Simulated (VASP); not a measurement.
# Al2O3 (P-6m2) in VASP: a series of runs

The runs below take Al2O3 through single point, with LDA.

Program: VASP 6.6.1. These are calculated values, not measurements. Logs are shortened: lines on timing, memory, paths and dates and some standing lists are left out, and cuts for length are marked.

### Step 1. The crystal as given

The structure is hexagonal, space group P-6m2 (No. 187). The conventional cell has a = 2.884 Å, b = 2.884 Å, c = 9.337 Å, α = 90.00°, β = 90.00°, γ = 120.00°. Al (site symmetry 3m) has 3 O at 1.80 Å as nearest neighbours. Around O (site symmetry 3m) lie 3 Al at 1.80 Å. O (site symmetry -6m2) has 6 Al at 2.18 Å as nearest neighbours.

Measurements of this composition are mostly on another form, of space group No. 167.

### Step 2. Single point, LDA

INCAR

```
SYSTEM = Al2O3
PREC     = Accurate       ! precision mode
ENCUT    = 400            ! plane-wave cutoff, eV
EDIFF    = 1E-5           ! SCF threshold, eV
ISMEAR   = 0              ! smearing method
SIGMA    = 0.05           ! smearing width, eV
LREAL    = .FALSE.        ! projectors in reciprocal space
LASPH    = .TRUE.         ! aspherical terms in the spheres
NELM     = 100            ! most SCF steps
ALGO     = Normal         ! electronic algorithm
ISIF     = 2              ! what is computed and relaxed
LWAVE    = .FALSE.        ! write WAVECAR
LCHARG   = .FALSE.        ! write CHGCAR
GGA      = CA             ! functional
NBANDS   = 20             ! bands
ADDGRID  = .FALSE.
```

KPOINTS

```
Automatic mesh
0
G
  8 8 2
  0 0 0
```

POSCAR

```
Al2O3
1.0
    2.8843249483      0.0000000000      0.0000000000
   -1.4421624742      2.4978986780      0.0000000000
    0.0000000000      0.0000000000      9.3367544600
Al O
2 3
Direct
    0.0000000000      0.0000000000      0.8500076700
    0.0000000000      0.0000000000      0.1499923300
    0.3333333333      0.6666666667      0.7776830800
    0.6666666667      0.3333333333      0.0000000000
    0.3333333333      0.6666666667      0.2223169200
```

Potentials or basis: VASP PAW LDA potentials, release 64 (Al, O).

On the command line:

```console
$ cat potpaw_LDA.64/Al/POTCAR potpaw_LDA.64/O/POTCAR > POTCAR
$ mpirun -np 1 vasp_std > vasp.out
```

OUTCAR:

```text
SYSTEM = Al2O3
   PREC = Accurate
   ENCUT = 400
   EDIFF = 1E-5
   ISMEAR = 0
   LREAL = .FALSE.
   LASPH = .TRUE.
   NELM = 100
   ISIF = 2
   GGA = CA

 Found     20 irreducible k-points:

 Following reciprocal coordinates:
            Coordinates               Weight
  0.000000  0.000000  0.000000      1.000000
  0.125000 -0.000000  0.000000      6.000000
  0.250000 -0.000000  0.000000      6.000000
  0.375000  0.000000  0.000000      6.000000
  0.500000 -0.000000  0.000000      3.000000
  0.125000  0.125000  0.000000      6.000000
   k-points           NKPTS =     20   k-points in BZ     NKDIM =     20   number of bands    NBANDS=     20
   number of dos      NEDOS =    301   number of ions     NIONS =      5
   total plane-waves  NPLWV =  25600
   dimension x,y,z NGX =    20 NGY =   20 NGZ =   64
   dimension x,y,z NGXF=    40 NGYF=   40 NGZF=  128
   ions per type =               2   3
   NGX,Y,Z   is equivalent  to a cutoff of  11.53, 11.53, 11.40 a.u.
   NGXF,Y,Z  is equivalent  to a cutoff of  23.06, 23.06, 22.79 a.u.
 SYSTEM =  Al2O3
   PREC   = accura    normal or accurate (medium, high low for compatibility)
   ISTART =      0    job   : 0-new  1-cont  2-samecut
   ICHARG =      2    charge: 1-file 2-atom 10-const
   ISPIN  =      1    spin polarized calculation?
   LNONCOLLINEAR =      F non collinear calculations
   LSORBIT =      F    spin-orbit coupling
   LASPH  =      T    aspherical Exc in radial PAW
   ENCUT  =  400.0 eV  29.40 Ry    5.42 a.u.   4.70  4.70 15.23*2*pi/ulx,y,z
   NELM   =    100;   NELMIN=  2; NELMDL= -5     # of ELM steps
   EDIFF  = 0.1E-04   stopping-criterion for ELM
   LREAL  =      F    real-space projection
   EDIFFG = 0.1E-03   stopping-criterion for IOM
   NSW    =      0    number of steps for IOM
   IBRION =     -1    ionic relax: 0-MD 1-quasi-New 2-CG
   NFREE  =      0    steps in history (QN), initial steepest desc. (CG)
   ISIF   =      2    stress and relaxation
   ISYM   =      2    0-nonsym 1-usesym 2-fastsym
   POTIM  = 0.5000    time-step for ionic-motion
   TEBEG  =    0.0;   TEEND  =   0.0 temperature during run
   PSTRESS=    0.0 pullay stress
   NELECT =      24.0000    total number of electrons
   NUPDOWN=      -1.0000    fix difference up-down
   EMIN   =  10.00;   EMAX   =-10.00  energy-range for DOS
   EFERMI =   0.00;   METHOD = LEGACY
   ISMEAR =     0;   SIGMA  =   0.05  broadening in eV -4-tet -1-fermi 0-gaus
   EFERMI_NEDOS =   21; number of points for ismear=-14 and -15
   IALGO  =     38    algorithm
   IMIX   =      4    mixing-type and parameters
     AMIX     =   0.40;   BMIX     =  1.00
     AMIX_MAG =   1.60;   BMIX_MAG =  1.00
  volume/ion in A,a.u.               =      13.45        90.79
  Fermi-wavevector in a.u.,A,eV,Ry     =   1.161111  2.194181 18.343074  1.348178
  Thomas-Fermi vector in A             =   2.297686
   LORBIT       =      0    0 simple, 1 ext, 2 COOP (PROOUT), +10 PAW based schemes
   GGA     = CA    functional components
   LHFCALC =     F    Hartree Fock is set to
   AEXX    =    0.0000 exact exchange contribution
   IVDW    =     0    specifies the selected vdW correction
   LEPSILON=     F    determine dielectric tensor
   LRPA    =     F    only Hartree local field effects (RPA)
 non-spin polarized calculation
 Gauss-broadening in eV      SIGMA  =   0.05
  energy-cutoff  :      400.00
  volume of cell :       67.27
 maximum number of plane-waves:      1243
 NGX is ok and might be reduce to    20
   NGX =  9   NGY =  9   NGZ = 31

 number of electron      24.0000010 magnetization

 Free energy of the ion-electron system (eV)
  ---------------------------------------------------
  ext. energy  EPLUGINS =         0.00000000
  ---------------------------------------------------
  free energy    TOTEN  =       -40.16554040 eV

  energy without entropy =      -40.16554040  energy(sigma->0) =      -40.16554040

 E-fermi :   0.8615     XC(G=0):  -8.9002

 val. band max:        0.5522108593   @ k =   0.1250   0.1250   0.0000
 cond. band min:       5.2972017616   @ k =   0.0000   0.0000   0.0000
 fundamental gap:      4.7449909023
 Fermi energy:         0.8615249727

 k-point     1 :       0.0000    0.0000    0.0000
  band No.  band energies     occupation
      1     -17.9110      2.00000
      2     -16.8554      2.00000
      3     -15.6235      2.00000
      4      -4.4362      2.00000
      5      -1.5582      2.00000
      6      -0.9369      2.00000
      7      -0.9369      2.00000
      8      -0.7033      2.00000
      9      -0.7033      2.00000
     10       0.0124      2.00000
     11       0.0124      2.00000
     12       0.3008      2.00000
     13       5.2972      0.00000
     14       7.9501      0.00000
     15       8.2508      0.00000
     16       9.7259      0.00000
     17      13.3469      0.00000
     18      14.6070      0.00000
     19      15.1706      0.00000
     20      15.1844      0.00000

 k-point     2 :       0.1250   -0.0000    0.0000
  band No.  band energies     occupation
      1     -17.7158      2.00000
      2     -16.7088      2.00000
      3     -15.5519      2.00000
      4      -4.3326      2.00000
      5      -2.0746      2.00000
      6      -1.4300      2.00000
      7      -1.3535      2.00000
      8      -1.1239      2.00000
      9      -0.8183      2.00000
     10      -0.4039      2.00000
     11      -0.0376      2.00000
     12       0.5178      2.00000
     13       6.1363      0.00000
     14       8.3918      0.00000
     15       8.7647      0.00000
     16      10.1941      0.00000
     17      13.0533      0.00000
     18      13.8435      0.00000
     19      13.9059      0.00000
     20      15.0259      0.00000

 k-point     3 :       0.2500   -0.0000    0.0000
  band No.  band energies     occupation
      1     -17.1845      2.00000
      2     -16.3319      2.00000
      3     -15.4013      2.00000
      4      -4.3346      2.00000
      5      -3.5292      2.00000
      6      -2.4876      2.00000
      7      -2.2718      2.00000
      8      -1.5185      2.00000
      9      -1.0838      2.00000
     10      -0.3803      2.00000
     11      -0.1980      2.00000
     12       0.4808      2.00000
     13       7.5226      0.00000
     14       9.1793      0.00000
     15       9.5759      0.00000
     16      10.8927      0.00000
     17      12.0423      0.00000
     18      13.0173      0.00000
     19      13.2588      0.00000
     20      13.9000      0.00000

 k-point     4 :       0.3750    0.0000    0.0000
  band No.  band energies     occupation
      1     -16.4897      2.00000
      2     -15.9111      2.00000
      3     -15.3457      2.00000
      4      -4.9382      2.00000
      5      -4.8991      2.00000
      6      -3.4847      2.00000
      7      -2.0745      2.00000
      8      -1.8602      2.00000
      9      -1.3319      2.00000
     10      -0.3791      2.00000
     11      -0.1286      2.00000
     12       0.0886      2.00000
     13       8.1332      0.00000
     14       9.4396      0.00000
     15       9.6184      0.00000
     16      11.2263      0.00000
     17      11.6060      0.00000
     18      13.3221      0.00000
     19      13.3852      0.00000
     20      14.4839      0.00000

 k-point     5 :       0.5000   -0.0000    0.0000
  band No.  band energies     occupation
      1     -16.0575      2.00000
      2     -15.7196      2.00000
      3     -15.4418      2.00000
      4      -5.4407      2.00000
      5      -5.2995      2.00000
      6      -3.8686      2.00000
      7      -1.9902      2.00000
      8      -1.6846      2.00000
      9      -1.4292      2.00000
     10      -0.4578      2.00000
     11      -0.2619      2.00000
     12      -0.0089      2.00000
     13       8.1958      0.00000
     14       9.1988      0.00000
     15       9.4090      0.00000
     16      11.3394      0.00000
     17      12.5292      0.00000
     18      13.2555      0.00000
     19      13.9248      0.00000
     20      14.2035      0.00000

 k-point     6 :       0.1250    0.1250    0.0000
  band No.  band energies     occupation
      1     -17.3526      2.00000
      2     -16.4471      2.00000
      3     -15.4408      2.00000
      4      -4.2620      2.00000
      5      -2.8970      2.00000
      6      -2.4325      2.00000
      7      -2.0850      2.00000
      8      -1.3381      2.00000
      9      -1.1141      2.00000
     10      -0.3754      2.00000
     11      -0.2841      2.00000
     12       0.5522      2.00000
     13       7.2574      0.00000
     14       9.0115      0.00000
     15       9.5253      0.00000
     16      10.9237      0.00000
     17      12.2369      0.00000
     18      12.9297      0.00000
     19      13.3342      0.00000
     20      14.0175      0.00000

 [... further k-points ...]
[... 5 lines left out ...]
  --------------------------------------------------------------------------------------
  -------------------------------------------------------------------------------------
  Total       -4.6708066     -4.6708066     -3.8721545      0.0000000     -0.0000000      0.0000000
  in kB     -111.2467993   -111.2467993    -92.2249257      0.0000000     -0.0000000      0.0000000
  external PRESSURE =    -104.9061748 kB  Pullay stress =       0.0000000 kB

 VOLUME and BASIS-vectors are now :
 -----------------------------------------------------------------------------
  energy-cutoff  :      400.00
  volume of cell :       67.27
      direct lattice vectors                 reciprocal lattice vectors
     2.884324948  0.000000000  0.000000000     0.346701574  0.200168247  0.000000000
    -1.442162474  2.497898678  0.000000000     0.000000000  0.400336494  0.000000000
     0.000000000  0.000000000  9.336754460     0.000000000  0.000000000  0.107103598

 POSITION                                       TOTAL-FORCE (eV/Angst)
 -----------------------------------------------------------------------------------
      0.00000      0.00000      7.93631         0.000000     -0.000000     -0.018870
      0.00000      0.00000      1.40044         0.000000      0.000000      0.018870
     -0.00000      1.66527      7.26104         0.000000     -0.000000      0.486245
      1.44216      0.83263      0.00000        -0.000000     -0.000000      0.000000
     -0.00000      1.66527      2.07572         0.000000     -0.000000     -0.486245
 -----------------------------------------------------------------------------------
    total drift:                               -0.000001      0.000000     -0.000000

  FREE ENERGIE OF THE ION-ELECTRON SYSTEM (eV)
  ---------------------------------------------------
  free  energy   TOTEN  =       -40.1655403989 eV

  energy  without entropy=      -40.1655403989  energy(sigma->0) =      -40.16554040
```

Wall time 16 s (1 thread of Intel Xeon Platinum 8488C (Sapphire Rapids), shared host); peak memory 0.14 GiB.

The run converged, but some of its settings lie outside the range that counts as converged, so its numbers aren't taken as properties of the crystal.

What came out:

```
Free energy            : -40.1655 eV
Largest force          : 0.486 eV/Å
Band gap on the k mesh : 4.75 eV, indirect (least direct gap 5.00 eV)
```

Caveat: the cutoff is under 1.25 times the usual one of these potentials, so pressure, stress and relaxed cells hold a basis-set (Pulay) error.

### Step 3. Single point, LDA

Changes to INCAR since step 2:

```diff
@@ -3,3 +3,3 @@
 ENCUT    = 400            ! plane-wave cutoff, eV
-EDIFF    = 1E-5           ! SCF threshold, eV
+EDIFF    = 1E-7           ! SCF threshold, eV
 ISMEAR   = 0              ! smearing method
@@ -15,2 +15,2 @@
 NBANDS   = 20             ! bands
-ADDGRID  = .FALSE.
+ADDGRID  = .TRUE.
```

KPOINTS is that of step 2.

POSCAR is that of step 2.

Potentials or basis: VASP PAW LDA potentials, release 64 (Al, O).

On the command line:

```console
$ cat potpaw_LDA.64/Al/POTCAR potpaw_LDA.64/O/POTCAR > POTCAR
$ mpirun -np 1 vasp_std > vasp.out
```

It took 19 s on 1 thread of Intel Xeon Platinum 8488C (Sapphire Rapids), shared host; peak memory 0.19 GiB.

These settings aren't checked as converged: the numbers below hold their error.

What came out:

```
Free energy            : -40.1655 eV
Largest force          : 0.488 eV/Å
Band gap on the k mesh : 4.75 eV, indirect (least direct gap 5.00 eV)
```

Caveat: the cutoff is under 1.25 times the usual one of these potentials, so pressure, stress and relaxed cells hold a basis-set (Pulay) error.

### Step 4. Single point, LDA

INCAR

```
SYSTEM = Al2O3
PREC     = Normal         ! precision mode
ENCUT    = 400            ! plane-wave cutoff, eV
EDIFF    = 1E-4           ! SCF threshold, eV
ISMEAR   = 0              ! smearing method
SIGMA    = 0.05           ! smearing width, eV
LREAL    = Auto         
LASPH    = .TRUE.         ! aspherical terms in the spheres
NELM     = 100            ! most SCF steps
ALGO     = Normal         ! electronic algorithm
ISIF     = 2              ! what is computed and relaxed
LWAVE    = .FALSE.        ! write WAVECAR
LCHARG   = .FALSE.        ! write CHGCAR
GGA      = CA             ! functional
NBANDS   = 20             ! bands
ADDGRID  = .FALSE.
```

KPOINTS is that of step 3.

POSCAR is that of step 3.

On the command line:

```console
$ cat potpaw_LDA.64/Al/POTCAR potpaw_LDA.64/O/POTCAR > POTCAR
$ mpirun -np 1 vasp_std > vasp.out
```

Run time: 7.5 s. Hardware: 1 thread of Intel Xeon Platinum 8488C (Sapphire Rapids), shared host; peak memory 0.12 GiB.

These settings aren't checked as converged: the numbers below hold their error.

Results:

```
Free energy            : -40.1747 eV
Largest force          : 0.487 eV/Å
Band gap on the k mesh : 4.75 eV, indirect (least direct gap 5.00 eV)
```

Caveat: the cutoff is under 1.25 times the usual one of these potentials, so pressure, stress and relaxed cells hold a basis-set (Pulay) error.

### Step 5. Single point, LDA

INCAR

```
SYSTEM = Al2O3
PREC     = Accurate       ! precision mode
ENCUT    = 300            ! plane-wave cutoff, eV
EDIFF    = 1E-7           ! SCF threshold, eV
ISMEAR   = 0              ! smearing method
SIGMA    = 0.05           ! smearing width, eV
LREAL    = .FALSE.        ! projectors in reciprocal space
LASPH    = .TRUE.         ! aspherical terms in the spheres
NELM     = 100            ! most SCF steps
ALGO     = Normal         ! electronic algorithm
ISIF     = 2              ! what is computed and relaxed
LWAVE    = .FALSE.        ! write WAVECAR
LCHARG   = .FALSE.        ! write CHGCAR
GGA      = CA             ! functional
NBANDS   = 20             ! bands
ADDGRID  = .FALSE.
```

KPOINTS

```
Automatic mesh
0
G
  9 9 3
  0 0 0
```

POSCAR is that of step 4.

On the command line:

```console
$ cat potpaw_LDA.64/Al/POTCAR potpaw_LDA.64/O/POTCAR > POTCAR
$ mpirun -np 1 vasp_std > vasp.out
```

Run time: 12 s. Hardware: 1 thread of Intel Xeon Platinum 8488C (Sapphire Rapids), shared host; peak memory 0.12 GiB.

The run converged, but a check on its numbers failed (symmetry, net force, bounds or a known fault of this set-up), so they aren't taken as properties of the crystal.

Caveat: the cutoff lies under the usual one of these potentials, so the numbers hold a large basis-set error; the pressure on the cell as given is tens of GPa; an odd mesh through Γ misses points on the zone boundary, where band edges often lie.

(Continued in part 2 of 2.)
